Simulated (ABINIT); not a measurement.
# ZrSe2 (P-3m1) in ABINIT: notebook

Aim: see how the results for ZrSe2 move with the level of theory and the settings. Levels: PBEsol, LDA, PBE. Tasks: single point.

Program: ABINIT 10.8.3 (patched build). These are calculated values, not measurements. Logs are shortened: lines on timing, memory, paths and dates and some standing lists are left out, and cuts for length are marked. The log counts tension as positive stress, the text compression.

**Experimental background.**

“Stress-Tuned Optical Transitions in Layered 1T-MX2 (M= Hf, Zr, Sn; X= S, Se) Crystals”, 2022, arxiv:2210.12074 quotes, for a bulk crystal of ZrSe2: band gap 1.2 eV (indirect).

The runs below are set against these values where they give the same quantity.

## Step 1: The structure

Symmetry: P-3m1, No. 164, trigonal system. The conventional cell has a = 3.798 Å, b = 3.798 Å, c = 6.192 Å, α = 90.00°, β = 90.00°, γ = 120.00°. Around Zr (site symmetry -3m) lie 6 Se at 2.68 Å. Se (site symmetry 3m) is surrounded by 3 Zr at 2.68 Å.

## Step 2: Single point, PBEsol

Contents of run.abi:

```
# Pseudopotentials
pp_dirpath "./"
pseudos "Zr.GGA_PBE-JTH.xml, Se.GGA_PBE-JTH.xml"

# Structure
acell 3.798 3.798 6.192 Angstrom
rprim
     1.0000000000     0.0000000000     0.0000000000
    -0.5000000000     0.8660254038     0.0000000000
     0.0000000000     0.0000000000     1.0000000000
ntypat 2
znucl 40 34
natom 3
typat 1 2 2
xred
     0.0000000000     0.0000000000     0.0000000000
     0.6666666667     0.3333333333     0.7500000000
     0.3333333333     0.6666666667     0.2500000000

# Plane-wave basis
ecut 17.0
pawecutdg 34.0

# k points
kptopt 1
ngkpt 6 6 4
nshiftk 1
shiftk 0.0 0.0 0.0

# Exchange and correlation
ixc -116133

# Bands and occupations
nband 16
occopt 3
tsmear 0.05 eV

# SCF cycle
nstep 100
tolvrs 1.0e-9

# Output
iomode 3
prtwf 0
prtden 0
prteig 0
prtebands 0
enunit 2
```

Potentials or basis: JTH PAW PBE v2.0.

Started as:

```console
$ abinit run.abi > log 2>&1
```

run.abo:

```text
.Version 10.8.3 of ABINIT
 Symmetries : space group P-3 m 1 (#164); Bravais hP (primitive hexag.)
================================================================================
 Values of the parameters that define the memory need of the present run
     intxc =       0    ionmov =       0      iscf =      17    lmnmax =      18
     lnmax =       6     mgfft =      45  mpssoang =       3    mqgrid =    3072
     natom =       3  nloc_mem =       2    nspden =       1   nspinor =       1
    nsppol =       1      nsym =      12    n1xccc =       1    ntypat =       2
    occopt =       3   xclevel =       2
       mpw =        1762          nfft =       40500          nkpt =          24
 PAW method is used; the additional fine FFT grid is defined by:
   mgfftf=        64    nfftf =    102400
================================================================================
================================================================================

--------------------------------------------------------------------------------
------------- Echo of variables that govern the present computation ------------
--------------------------------------------------------------------------------
 -outvars: echo values of preprocessed input variables --------
            acell      7.1771798262E+00  7.1771798262E+00  1.1701184172E+01 Bohr
              amu      9.12240000E+01  7.89600000E+01
             ecut      1.70000000E+01 Hartree
           enunit           2
              ixc     -116133
         kptrlatt        6    0    0      0    6    0      0    0    4
          kptrlen      4.30630790E+01
            natom           3
            nband          16
            ngfft          30      30      45
          ngfftdg          40      40      64
             nkpt          24
            nstep         100
             nsym          12
           ntypat           2
           occopt           3
        pawecutdg      3.40000000E+01 Hartree
         pawxcdev           0
           prtden           0
        prtebands           0
           prteig           0
            prtwf           0
            rprim      1.0000000000E+00  0.0000000000E+00  0.0000000000E+00
                      -5.0000000000E-01  8.6602540380E-01  0.0000000000E+00
                       0.0000000000E+00  0.0000000000E+00  1.0000000000E+00
          spgroup         164
           tolvrs      1.00000000E-09
           tsmear      1.83746611E-03 Hartree
            typat      1  2  2
           useylm           1
           xangst      0.0000000000E+00  0.0000000000E+00  0.0000000000E+00
                       1.8990000000E+00  1.0963881612E+00  4.6440000000E+00
                       3.8049734892E-17  2.1927763224E+00  1.5480000000E+00
            xcart      0.0000000000E+00  0.0000000000E+00  0.0000000000E+00
                       3.5885899131E+00  2.0718733524E+00  8.7758881287E+00
                       7.1903578110E-17  4.1437467048E+00  2.9252960429E+00
             xred      0.0000000000E+00  0.0000000000E+00  0.0000000000E+00
                       6.6666666667E-01  3.3333333333E-01  7.5000000000E-01
                       3.3333333333E-01  6.6666666667E-01  2.5000000000E-01
            znucl       40.00000   34.00000

================================================================================

 chkinp: Checking input parameters for consistency.

================================================================================
== DATASET  1 ==================================================================

--- !DatasetInfo
iteration_state: {dtset: 1, }
dimensions: {natom: 3, nkpt: 24, mband: 16, nsppol: 1, nspinor: 1, nspden: 1, mpw: 1762, }
cutoff_energies: {ecut:  17.0, pawecutdg:  34.0, }
electrons: {nelect:   2.40000000E+01, charge:   0.00000000E+00, occopt:   3.00000000E+00, tsmear:   1.83746611E-03, }
meta: {optdriver: 0, ionmov: 0, optcell: 0, iscf: 17, paral_kgb: 0, }
...

 Real(R)+Recip(G) space primitive vectors, cartesian coordinates (Bohr,Bohr^-1):
 R(1)=  7.1771798  0.0000000  0.0000000  G(1)=  0.1393305  0.0804425  0.0000000
 R(2)= -3.5885899  6.2156201  0.0000000  G(2)=  0.0000000  0.1608850  0.0000000
 R(3)=  0.0000000  0.0000000 11.7011842  G(3)=  0.0000000  0.0000000  0.0854614
 Unit cell volume ucvol=  5.2199711E+02 bohr^3
 Angles (23,13,12)=  9.00000000E+01  9.00000000E+01  1.20000000E+02 degrees

 Coarse grid specifications (used for wave-functions):

 getcut: wavevector=  0.0000  0.0000  0.0000  ngfft=  30  30  45
         ecut(hartree)=     17.000   => boxcut(ratio)=   2.02597

 Fine grid specifications (used for densities):

 getcut: wavevector=  0.0000  0.0000  0.0000  ngfft=  40  40  64
         ecut(hartree)=     34.000   => boxcut(ratio)=   2.08375

--- Pseudopotential description ------------------------------------------------
- pspini: atom type   1  psp file is ./Zr.GGA_PBE-JTH.xml
 Pseudopotential format is: paw10
 basis_size (lnmax)=  6 (lmn_size= 18), orbitals=   0   0   1   1   2   2
 Spheres core radius: rc_sph= 2.22030268
 Shapefunction is BESSEL type: shapef(r,l)=aa(1,l)*jl(q(1,l)*r)+aa(2,l)*jl(q(2,l)*r)
 Radius for shape functions =  2.22030268
 Compensation charge density is not taken into account in XC energy/potential

- pspini: atom type   2  psp file is ./Se.GGA_PBE-JTH.xml
 Pseudopotential format is: paw10
 basis_size (lnmax)=  4 (lmn_size=  8), orbitals=   0   0   1   1
 Spheres core radius: rc_sph= 2.21132333
 Shapefunction is BESSEL type: shapef(r,l)=aa(1,l)*jl(q(1,l)*r)+aa(2,l)*jl(q(2,l)*r)
 Radius for shape functions =  2.00656599
 Compensation charge density is not taken into account in XC energy/potential

   1.87172840E+03                                ecore*ucvol(ha*bohr**3)
--------------------------------------------------------------------------------

================================================================================

--- !BeginCycle
iteration_state: {dtset: 1, }
solver: {iscf: 17, nstep: 100, nline: 4, wfoptalg: 10, }
tolerances: {tolvrs: 1.00E-09, }
...

     iter   Etot(hartree)      deltaE(h)  residm     nres2
 ETOT  1  -66.742072048282    -6.674E+01 2.324E-01 9.247E+00
 ETOT  2  -66.816748328862    -7.468E-02 8.358E-03 1.870E+00
 ETOT  3  -66.814198032590     2.550E-03 1.245E-03 3.697E-01
 ETOT  4  -66.814137662991     6.037E-05 1.660E-03 1.315E-02
 ETOT  5  -66.814066460319     7.120E-05 3.342E-04 1.618E-03
 ETOT  6  -66.814064899933     1.560E-06 1.065E-03 1.187E-04
 ETOT  7  -66.814065078350    -1.784E-07 1.846E-04 3.417E-05
 ETOT  8  -66.814065586021    -5.077E-07 3.667E-04 5.853E-06
 ETOT  9  -66.814065639343    -5.332E-08 1.074E-04 4.928E-07
 ETOT 10  -66.814065640863    -1.519E-09 9.708E-05 2.278E-08
 ETOT 11  -66.814065641580    -7.174E-10 5.792E-05 1.071E-08
 ETOT 12  -66.814065641596    -1.585E-11 6.653E-05 6.473E-10

 At SCF step   12       nres2   =  6.47E-10 < tolvrs=  1.00E-09 =>converged.

 Cartesian components of stress tensor (hartree/bohr^3)
  sigma(1 1)=  5.90862376E-05  sigma(3 2)=  0.00000000E+00
  sigma(2 2)=  5.90862374E-05  sigma(3 1)=  0.00000000E+00
  sigma(3 3)= -4.57737631E-06  sigma(2 1)=  0.00000000E+00

--- !ResultsGS
iteration_state: {dtset: 1, }
comment   : Summary of ground state results
lattice_vectors:
- [  7.1771798,   0.0000000,   0.0000000, ]
- [ -3.5885899,   6.2156201,   0.0000000, ]
- [  0.0000000,   0.0000000,  11.7011842, ]
lattice_lengths: [   7.17718,    7.17718,   11.70118, ]
lattice_angles: [ 90.000,  90.000, 120.000, ] # degrees, (23, 13, 12)
lattice_volume:   5.2199711E+02
convergence: {deltae: -1.585E-11, res2:  6.473E-10, residm:  6.653E-05, diffor: null, }
etotal    :  -6.68140656E+01
entropy   :   0.00000000E+00
fermie    :   1.16239473E-01
cartesian_stress_tensor: # hartree/bohr^3
- [  5.90862376E-05,   0.00000000E+00,   0.00000000E+00, ]
- [  0.00000000E+00,   5.90862374E-05,   0.00000000E+00, ]
- [  0.00000000E+00,   0.00000000E+00,  -4.57737631E-06, ]
pressure_GPa:  -1.1140E+00
xred      :
- [  0.0000E+00,   0.0000E+00,   0.0000E+00, Zr]
- [  6.6667E-01,   3.3333E-01,   7.5000E-01, Se]
- [  3.3333E-01,   6.6667E-01,   2.5000E-01, Se]
cartesian_forces: # hartree/bohr
- [ -5.00223447E-29,  -2.88804142E-29,  -0.00000000E+00, ]
- [ -5.00223447E-29,  -2.02162899E-28,  -1.48600590E-03, ]
- [  1.00044689E-28,   2.31043313E-28,   1.48600590E-03, ]
force_length_stats: {min:   5.77608283E-29, max:   1.48600590E-03, mean:   9.90670601E-04, }
...

 Integrated electronic density in atomic spheres:
 ------------------------------------------------
 Atom  Sphere_radius  Integrated_density
    1        2.22030          8.92636564
    2        2.21132          3.99828590
    3        2.21132          3.99828590

================================================================================

 ----iterations are completed or convergence reached----

 Mean square residual over all n,k,spin=   66.572E-08; max=  66.535E-06
 reduced coordinates (array xred) for    3 atoms
       0.000000000000      0.000000000000      0.000000000000
       0.666666666667      0.333333333333      0.750000000000
       0.333333333333      0.666666666667      0.250000000000
 rms dE/dt=  8.1968E-03; max dE/dt=  1.7388E-02; dE/dt below (all hartree)
    1       0.000000000000      0.000000000000      0.000000000000
    2       0.000000000000      0.000000000000      0.017388028728
    3      -0.000000000000     -0.000000000000     -0.017388028728

 cartesian coordinates (angstrom) at end:
    1      0.00000000000000     0.00000000000000     0.00000000000000
    2      1.89900000000000     1.09638816121080     4.64400000000000
    3      0.00000000000000     2.19277632242160     1.54800000000000

 cartesian forces (hartree/bohr) at end:
    1     -0.00000000000000    -0.00000000000000    -0.00000000000000
    2     -0.00000000000000    -0.00000000000000    -0.00148600590100
    3      0.00000000000000     0.00000000000000     0.00148600590100
 frms,max,avg= 7.0050990E-04 1.4860059E-03   0.000E+00  0.000E+00  0.000E+00 h/b

 cartesian forces (eV/Angstrom) at end:
    1     -0.00000000000000    -0.00000000000000    -0.00000000000000
    2     -0.00000000000000    -0.00000000000000    -0.07641349576325
    3      0.00000000000000     0.00000000000000     0.07641349576325
 frms,max,avg= 3.6021667E-02 7.6413496E-02   0.000E+00  0.000E+00  0.000E+00 e/A
 length scales=  7.177179826198  7.177179826198 11.701184171621 bohr
              =  3.798000000000  3.798000000000  6.192000000000 angstroms
 Fermi (or HOMO) energy (hartree) =   0.11624   Average Vxc (hartree)=  -0.36272
 Eigenvalues (hartree) for nkpt=  24  k points:
 kpt#   1, nband= 16, wtk=  0.00694, kpt=  0.0000  0.0000  0.0000 (reduced coord)
  -1.70416   -0.89861   -0.89437   -0.89437   -0.37529   -0.32869   -0.06286    0.01033
   0.01033    0.10911    0.10911    0.11085    0.14810    0.14810    0.16721    0.27007
      occupation numbers for kpt#   1
   2.00000    2.00000    2.00000    2.00000    2.00000    2.00000    2.00000    2.00000
   2.00000    1.95948    1.95948    1.89914    0.00000    0.00000    0.00000    0.00000
 prteigrs : prtvol=0 or 1, do not print more k-points.

 Fermi (or HOMO) energy (eV) =   3.16304   Average Vxc (eV)=  -9.87000
 Eigenvalues (   eV  ) for nkpt=  24  k points:
 kpt#   1, nband= 16, wtk=  0.00694, kpt=  0.0000  0.0000  0.0000 (reduced coord)
 -46.37266  -24.45239  -24.33696  -24.33696  -10.21207   -8.94415   -1.71055    0.28100
   0.28100    2.96910    2.96910    3.01626    4.02993    4.02993    4.55005    7.34911
 prteigrs : prtvol=0 or 1, do not print more k-points.

--- !EnergyTerms
iteration_state     : {dtset: 1, }
comment             : Components of total free energy in Hartree
kinetic             :  1.88755941076893E+01
hartree             :  1.71724148010550E+01
xc                  : -1.92289574468302E+01
Ewald energy        : -4.65199731659187E+01
psp_core            :  3.58570641507269E+00
local_psp           : -5.82578475988566E+01
PAW spherical_terms :  1.75590291496288E+01
internal            : -6.68140337381597E+01
'-kT*entropy'       : -3.03497980162593E-05
total_energy        : -6.68140640879577E+01
total_energy_eV     : -1.81810330456114E+03
...

--- !EnergyTermsDC
iteration_state     : {dtset: 1, }
comment             : '"Double-counting" decomposition of free energy'
band_energy         : -9.94378692648906E+00
Ewald energy        : -4.65199731659187E+01
psp_core            :  3.58570641507269E+00
xc_dc               : -2.15596304485551E+01
PAW spherical_terms :  7.62364883409194E+00
internal            : -6.68140352917982E+01
'-kT*entropy'       : -3.03497980162593E-05
total_energy_dc     : -6.68140656415962E+01
total_energy_dc_eV  : -1.81810334683780E+03
...

--- !EnergyTermsWithPAWCore
iteration_state     : {dtset: 1, }
comment             : 'Components of total free energy, including PAW core contributions'
Total energy        : -8.45381319461525E+03
Total energy DC     : -8.45381319616889E+03
Total energy (eV)   : -2.30039976090046E+05
Total energy DC (eV): -2.30039976132323E+05
...

 Cartesian components of stress tensor (hartree/bohr^3)
  sigma(1 1)=  5.90862376E-05  sigma(3 2)=  0.00000000E+00
  sigma(2 2)=  5.90862374E-05  sigma(3 1)=  0.00000000E+00
  sigma(3 3)= -4.57737631E-06  sigma(2 1)=  0.00000000E+00

-Cartesian components of stress tensor (GPa)         [Pressure= -1.1140E+00 GPa]
- sigma(1 1)=  1.73837713E+00  sigma(3 2)=  0.00000000E+00
- sigma(2 2)=  1.73837712E+00  sigma(3 1)=  0.00000000E+00
- sigma(3 3)= -1.34671061E-01  sigma(2 1)=  0.00000000E+00

== END DATASET(S) ==============================================================
================================================================================

 -outvars: echo values of variables after computation  --------
            acell      7.1771798262E+00  7.1771798262E+00  1.1701184172E+01 Bohr
           etotal     -6.6814065642E+01
            fcart     -5.0022344679E-29 -2.8880414165E-29 -0.0000000000E+00
                      -5.0022344679E-29 -2.0216289916E-28 -1.4860059010E-03
                       1.0004468936E-28  2.3104331332E-28  1.4860059010E-03
            rprim      1.0000000000E+00  0.0000000000E+00  0.0000000000E+00
                      -5.0000000000E-01  8.6602540380E-01  0.0000000000E+00
                       0.0000000000E+00  0.0000000000E+00  1.0000000000E+00
           strten      5.9086237603E-05  5.9086237354E-05 -4.5773763104E-06
                       0.0000000000E+00  0.0000000000E+00  0.0000000000E+00
           xangst      0.0000000000E+00  0.0000000000E+00  0.0000000000E+00
                       1.8990000000E+00  1.0963881612E+00  4.6440000000E+00
                       3.8049734892E-17  2.1927763224E+00  1.5480000000E+00
             xred      0.0000000000E+00  0.0000000000E+00  0.0000000000E+00
                       6.6666666667E-01  3.3333333333E-01  7.5000000000E-01
                       3.3333333333E-01  6.6666666667E-01  2.5000000000E-01
 Calculation completed.
```

Wall time 27 s (1 thread of Arm Neoverse V2, shared host); peak memory 0.13 GiB.

Results:

```
Free energy                                           : -1818.1033 eV
Pressure                                              : -1.1 GPa
Largest force                                         : 0.076 eV/Å
Band gap on the k mesh                                : 0.32 eV, indirect (least direct gap 1.01 eV)
Valence electrons inside the program's atomic spheres : Zr 8.93; Se 4.00
```

Forces on the atoms (eV/Å):
```
Zr   0.000  0.000  0.000
Se   0.000  0.000 -0.076
Se   0.000  0.000  0.076
```

Caveat: the PAW data sets were made with another functional, which shifts forces and pressure a little; this functional lacks dispersion, which binds the layers, so the pressure and a relaxed spacing across them are unreliable.

## Step 3: Single point, LDA

Contents of run.abi:

```
pp_dirpath "./"
pseudos "Zr.LDA_PW-JTH.xml, Se.LDA_PW-JTH.xml"

acell 3.798 3.798 6.192 Angstrom
rprim
     1.0000000000     0.0000000000     0.0000000000
    -0.5000000000     0.8660254038     0.0000000000
     0.0000000000     0.0000000000     1.0000000000
ntypat 2
znucl 40 34
natom 3
typat 1 2 2
xred
     0.0000000000     0.0000000000     0.0000000000
     0.6666666667     0.3333333333     0.7500000000
     0.3333333333     0.6666666667     0.2500000000

ecut 17.0
pawecutdg 34.0

kptopt 1
ngkpt 5 5 3
nshiftk 1
shiftk 0.0 0.0 0.0

ixc 7

nband 16
occopt 3
tsmear 0.05 eV

nstep 100
tolvrs 1.0e-9

iomode 3
prtwf 0
prtden 0
prteig 0
prtebands 0
```

Potentials or basis: JTH PAW LDA v2.0.

Started as:

```console
$ abinit run.abi > log 2>&1
```

Run time: 10 s. Hardware: 1 thread of Arm Neoverse V2, shared host; peak memory 0.11 GiB.

The run converged. Its results:

| Property | Result |
| --- | --- |
| Free energy | -1827.8743 eV |
| Pressure | -3.0 GPa |
| Largest force | 0.105 eV/Å |
| Band gap on the k mesh | 0.37 eV, indirect (least direct gap 0.96 eV) |
| Valence electrons inside the program's atomic spheres | Zr 8.93; Se 4.01 |

Forces in eV/Å, atoms in the order of the input:
```
Zr   0.000  0.000  0.000
Se   0.000  0.000  0.105
Se   0.000  0.000 -0.105
```

Stress tensor (GPa, compression positive):
```
-3.49  0.00  0.00
 0.00 -3.49  0.00
 0.00  0.00 -2.11
```

Levels at points of the mesh, in eV from the valence-band top:
```csv
k point,band 9,band 10,band 11,band 12,band 13,band 14,band 15,band 16
"(0.00, 0.00, 0.00)",-2.73,-0.05,-0.05,0.00,0.96,0.96,1.48,4.31
```

Caveat: an odd mesh through Γ misses points on the zone boundary, where band edges often lie.

(Part 1 of 2 ends here.)
